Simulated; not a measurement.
# SrGaSnH: quadrupole couplings from first principles

```xyz
4
Lattice="4.4829 0.0000 0.0000 -2.2415 3.8823 0.0000 0.0000 0.0000 5.1912" Properties=species:S:1:pos:R:3 pbc="T T T"
Sr    0.0000    0.0000    0.0000
Ga    2.2415    1.2941    3.1178
Sn    0.0000    2.5882    2.3469
H     2.2415    1.2941    4.8621
```

Atom numbers follow the list: Sr1, Ga2, Sn3, H4.

The conventional cell has a = 4.483 Å, b = 4.483 Å, c = 5.191 Å, α = 90.00°, β = 90.00°, γ = 120.00°. Sr (atom 1) is surrounded by 3 H at 2.61 Å. Around Ga (atom 2) lie 1 H at 1.74 Å. Around Sn (atom 3) lie 3 Ga at 2.70 Å. H (atom 4) has 1 Ga at 1.74 Å as nearest neighbours.

The cell comes from COD entry 4124022, which wasn't checked; take it as a given geometry.

Levels of theory: DFT, LDA, all-electron PAW with datasets made for the crystal, scalar-relativistic; DFT, LDA, PAW with the program's default frozen-core files, scalar-relativistic.

For the crystal-made all-electron datasets (AE datasets): a Γ-centred 7×7×5 k mesh, Fermi–Dirac smearing of 0.03 eV, cutoff 360 eV (chosen by the program for this cell), no spin polarisation. PAW takes a cutoff of 420 eV at this cell (files made with PBE, cores remade for this functional). The runs share mesh, smearing and spin set-up.

No spin–orbit coupling: at heavy atoms the gradients can be off by tens of per cent for that reason.

Vzz is the principal value of largest size of the traceless field-gradient tensor, in 10²¹ V/m², and η = (Vxx − Vyy)/Vzz with |Vzz| ≥ |Vyy| ≥ |Vxx|.

```csv
site,site symmetry,"Vzz (η), AE datasets","Vzz (η), PAW"
Sr1,3m.,2.60 (η = 0.00),2.62 (η = 0.00)
Ga2,3m.,3.11 (η = 0.00),3.10 (η = 0.00)
Sn3,3m.,-10.59 (η = 0.00),-10.62 (η = 0.00)
H4,3m.,0.36 (η = 0.00),0.37 (η = 0.00)
```

Problem. Taking Q(Sr-87) = 0.305 b, what quadrupole coupling constant follows at Sr1 from AE datasets?

Solution. Cq = eQVzz/h = 24.180 MHz × 0.305 × (2.60) = 19.2 MHz.

Problem. With Q(Sn-119, excited state) = -0.132 b and Eγ = 23.875 keV, what Mössbauer quadrupole splitting follows at Sn3 from AE datasets?

Solution. ΔEQ = (eQVzz/2)(1 + η²/3)^½ c/Eγ = 0.88 mm/s.

Of two timed runs behind this (inputs of 4 atoms), the shorter needed 30 s of wall time and the longer 33 s, on one thread of Intel Xeon 6975P-C (Granite Rapids). Launch command: `dft run input.yaml --threads 1 --pin off --max-ram 4096MiB --backend cpu --events-out ev --progress --plain --runs-dir out`. The hosts were shared with other jobs. The program was a development build.
